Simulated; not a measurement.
Crystal: LiHg.

```
CELL_PARAMETERS angstrom
3.28700 0.00000 0.00000
0.00000 3.28700 0.00000
0.00000 0.00000 3.28700
ATOMIC_POSITIONS crystal
Hg 0.50000 0.50000 0.50000
Li 0.00000 0.00000 0.00000
```

```yaml
Program: an electronic-structure code
Task: relaxation of cell and atoms
Functional: BLYP
Potentials_or_basis: all-electron LAPW, scalar-relativistic
Basis_error_allowed: 0.001 eV/atom
k_mesh: 8 × 8 × 8
Occupations: fermi-dirac, width 0.05 eV
Spin: no spin polarisation
```

At the start: volume 17.76 Å³/atom.

Question: Where does the relaxation end?

Answer: Over 4 steps the energy falls by 37.8 meV/atom and the volume is 20.49 Å³/atom (+15.4 %); space group Pm-3m (No. 221, to 0.05 Å).

The path:
```csv
step,energy change (eV),largest force (eV/Å),volume (Å³)
1,0.0000,0.0000,35.51
2,-0.0756,0.0000,40.86
3,-0.0756,0.0000,40.98
4,-0.0756,0.0000,40.98
```

Final structure:
```
CELL_PARAMETERS angstrom
3.44768 0.00000 0.00000
0.00000 3.44768 0.00000
0.00000 0.00000 3.44768
ATOMIC_POSITIONS crystal
Hg 0.50000 0.50000 0.50000
Li 0.00000 0.00000 0.00000
```

Caveat: the volume moved by over 15 %.

The BLYP cell relaxation behind this (2 atoms in its input) took 16 s on one thread of Arm Neoverse V2, with a peak memory of 0.27 GiB. Launch command: `dft run input.yaml --threads 1 --pin off --max-ram 3072MiB --backend cpu --events-out ev --progress --plain --runs-dir out`. The host was shared with other jobs. The program was a development build.
